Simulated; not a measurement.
## Mo2N under strain: Field gradients at the nuclei

The cell is a structure deposited in the COD, relaxed with PBE at fixed cell and then changed (z stretched by 3 %, ions relaxed).

```cif
data_structure
_symmetry_space_group_name_H-M 'P 1'
_symmetry_Int_Tables_number 1
_cell_length_a 5.0788
_cell_length_b 5.0788
_cell_length_c 5.0788
_cell_angle_alpha 131.152
_cell_angle_beta 131.152
_cell_angle_gamma 71.571
_cell_volume 72.68
loop_
_atom_site_label
_atom_site_type_symbol
_atom_site_fract_x
_atom_site_fract_y
_atom_site_fract_z
_atom_site_occupancy
Mo1 Mo 0.25753 0.25753 0.00000 1
Mo2 Mo 0.00753 0.50753 0.50000 1
Mo3 Mo 0.49247 0.99247 0.50000 1
Mo4 Mo 0.74247 0.74247 0.00000 1
N5 N 0.00000 0.00000 0.00000 1
N6 N 0.75000 0.25000 0.50000 1
```

Sites (sets of like atoms) are named by element and the number of their first atom in this list.

Computed with an electronic-structure code: DFT, PBE, plane waves and PAW, scalar-relativistic, 420 eV cutoff, Γ-centred 16×16×16 k-points, Fermi–Dirac smearing 0.05 eV.

C_Q = eQV_zz/h, which is 24.18 MHz for Q = 1 b and V_zz = 10²¹ V/m²; η = (V_xx − V_yy)/V_zz. ν_Q = 3|C_Q|/[2I(2I − 1)].

95Mo: I = 5/2, Q = -22.00 mb; 14N: I = 1, Q = 20.44 mb. Q values from Pyykkö, Mol. Phys. 116, 1328 (2018).

```tsv
site	atoms (order as listed)	first shell	C_Q (MHz)	η	ν_Q (MHz)
Mo	1, 2, 3, 4	3 N at 2.10–2.12 Å	-2.36	0.92	0.354
N	5, 6	6 Mo at 2.10–2.12 Å	0.861	0.00	1.29
```

An axis of threefold or higher order runs through N, so V_zz lies along it and η is zero.

The run finds no gap above 0.1 eV (a metal, or nearly one), so the gradients can move by 10 % or more with the k-mesh. Without spin–orbit coupling (the program notes it for Mo) the gradients can shift by some per cent, and by up to a factor of two, as the program warns.

The relaxation (4 steps) took 2.2 min of wall time (2.1 min of CPU time) and 1.1 GiB at its peak, on 1 thread of Intel Xeon 6975P-C (Granite Rapids) (x86_64; 16 cores open to the job, memory cap 3.0 GiB, no GPU), a shared host with a load of 0.6 a core.
